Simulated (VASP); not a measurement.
Runs of VASP 6.6.1 on TiPbO3. Symmetry: Pm-3m, No. 221, cubic system. The conventional cell has a = 3.969 Å, b = 3.969 Å, c = 3.969 Å, α = 90.00°, β = 90.00°, γ = 90.00°. Pb (site symmetry m-3m) is surrounded by 12 O at 2.81 Å. Around Ti (site symmetry m-3m) lie 6 O at 1.98 Å. Around O (site symmetry 4/mmm) lie 2 Ti at 1.98 Å. Measurements of this composition are mostly on another form, of space group No. 99.

| task | level | potentials or basis | spin | cell | k mesh | cutoff (eV) | smearing | gap on the mesh (eV) | pressure (GPa) | relaxed volume (Å³/atom) |
| --- | --- | --- | --- | --- | --- | --- | --- | --- | --- | --- |
| band structure | LDA | VASP PAW LDA potentials, release 64 (Pb_d, Ti_sv, O) | SOC, no magnetisation | as given | 5 × 5 × 5 | 520 | fermi-dirac 0.05 eV | - | (c) | - |
| single point | PBE | VASP PAW PBE potentials, release 64 (Pb_d, Ti_sv, O) | off | as given | 7 × 7 × 7 | 520 | gaussian 0.011 eV | 1.83 | -0.1 | - |
| band structure | PBE | VASP PAW PBE potentials, release 64 (Pb_d, Ti_sv, O) | SOC, no magnetisation | as given | 5 × 5 × 5 | 520 | fermi-dirac 0.05 eV | - | -0.1 | - |
| relaxation of cell and atoms | PBEsol | VASP PAW PBE potentials, release 64 (Pb_d, Ti_sv, O) | off | relaxed | 7 × 7 × 7 | 600 | fermi-dirac 0.05 eV | 1.76 | 0.0 | 12.05 |
| band structure | PBE | VASP PAW PBE potentials, release 64 (Pb_d, Ti_sv, O) | off | as given | 7 × 7 × 7 | 520 | fermi-dirac 0.05 eV | 1.83 | 0.0 | - |
| band structure | LDA | VASP PAW LDA potentials, release 64 (Pb_d, Ti_sv, O) | off | as given | 7 × 7 × 7 | 520 | fermi-dirac 0.05 eV | 1.75 | - | - |
| band structure | PBEsol | VASP PAW PBE potentials, release 64 (Pb_d, Ti_sv, O) | off | as given | 7 × 7 × 7 | 520 | fermi-dirac 0.05 eV | (b) | -6.4 | - |
| relaxation of cell and atoms | LDA | VASP PAW LDA potentials, release 64 (Pb_d, Ti_sv, O) | off | relaxed | 7 × 7 × 7 | 600 | fermi-dirac 0.05 eV | (a) | 0.1 | 11.75 |

Task: Estimate the missing entries.

Result: (a) 1.69; (b) 1.79; (c) -11.0.

Caveats: spin-orbit coupling is left out, which as a rule narrows the gap of such compounds by several tenths of an eV (some runs); an odd mesh through Γ misses points on the zone boundary, where band edges often lie (some runs); the mesh misses the band edges, which the band path finds closer together (some runs); the PAW data sets were made with another functional, which shifts forces and pressure a little (some runs).

A k mesh can miss the band edges, and rows without SOC leave out spin-orbit coupling on Pb.

Timing: 8 timed runs behind this (inputs of 5 atoms) took 50 s to 12 min of wall time each (median 1.7 min), on one MPI rank of Intel Xeon Platinum 8488C (Sapphire Rapids). For example: PBE single point, 50 s; PBEsol cell relaxation, 68 s; PBE band structure, 86 s; LDA band structure, 1.9 min; LDA band structure with spin-orbit coupling, 8.9 min; PBE band structure with spin-orbit coupling, 12 min. Launch command of the longest: `mpirun -np 1 vasp_ncl > vasp.out`. Each time covers all that its run computed. The hosts were shared with other jobs, which can slow a run.
